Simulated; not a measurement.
# NaCl (Fm-3m): LDA against PBEsol and r²SCAN

```yaml
crystal:
  lattice:
    - [0.00000, 2.73219, 2.73219]
    - [2.73219, 0.00000, 2.73219]
    - [2.73219, 2.73219, 0.00000]
  atoms:
    - { symbol: Na, position: [0.00000, 0.00000, 0.00000] }
    - { symbol: Cl, position: [0.50000, 0.50000, 0.50000] }
```

This cell (20.40 Å³ an atom) was relaxed by PAW under LDA, and each functional gets its own cell relaxed so. Quantity: harmonic phonons by finite displacements (no LO-TO term; negative means unstable), on a 2×2×2 q mesh.

Runs: (1) LDA, all-electron LAPW, scalar-relativistic; k mesh 8×8×8, fixed occupations, basis error target 1 meV/atom. (2) PBEsol, all-electron LAPW, scalar-relativistic; k mesh 6×6×6, fixed occupations, basis error target 0.5 meV/atom. (3) r²SCAN, all-electron LAPW, scalar-relativistic; k mesh 8×8×8, fixed occupations, basis error target 1 meV/atom.

Under LDA: highest mode = 229 cm⁻¹, lowest at L = 129 cm⁻¹, lowest at X = 81.8 cm⁻¹, highest at Γ = 188 cm⁻¹.

Which way does PBEsol move the volume, and by how much?

a = 5.602 Å, 21.97 Å³ an atom: 7.7 % larger.

What does PBEsol give for these quantities?

```json
{"quantity": "highest mode", "LDA": "229 cm⁻¹", "PBEsol": "216 cm⁻¹", "change": "-6 %"}
{"quantity": "lowest at L", "LDA": "129 cm⁻¹", "PBEsol": "115 cm⁻¹", "change": "-11 %"}
{"quantity": "lowest at X", "LDA": "81.8 cm⁻¹", "PBEsol": "81.2 cm⁻¹", "change": "under 1 %"}
{"quantity": "highest at Γ", "LDA": "188 cm⁻¹", "PBEsol": "167 cm⁻¹", "change": "-12 %"}
```

Which way does r²SCAN move the volume, and by how much?

a = 5.608 Å, 22.05 Å³ an atom: 8.1 % larger.

What does r²SCAN give for these quantities?

| quantity | LDA | r²SCAN | change |
| --- | --- | --- | --- |
| highest mode | 229 cm⁻¹ | 221 cm⁻¹ | -4 % |
| lowest at L | 129 cm⁻¹ | 122 cm⁻¹ | -6 % |
| lowest at X | 81.8 cm⁻¹ | 87.0 cm⁻¹ | +6 % |
| highest at Γ | 188 cm⁻¹ | 173 cm⁻¹ | -8 % |

Wall-clock times, where recorded: PBEsol phonon run, 39 s on 2 threads of Arm Neoverse V2; r2SCAN phonon run, 86 s on 2 threads of Arm Neoverse V2; LDA phonon run, 90 s on 2 threads of Arm Neoverse V1. Launch command: `dft run input.yaml --threads 2 --pin off --max-ram 5120MiB --backend cpu --events-out ev --progress --plain --runs-dir out`. The times give a sense of scale, and aren't a controlled comparison. The hosts were shared, and the program was a development build.
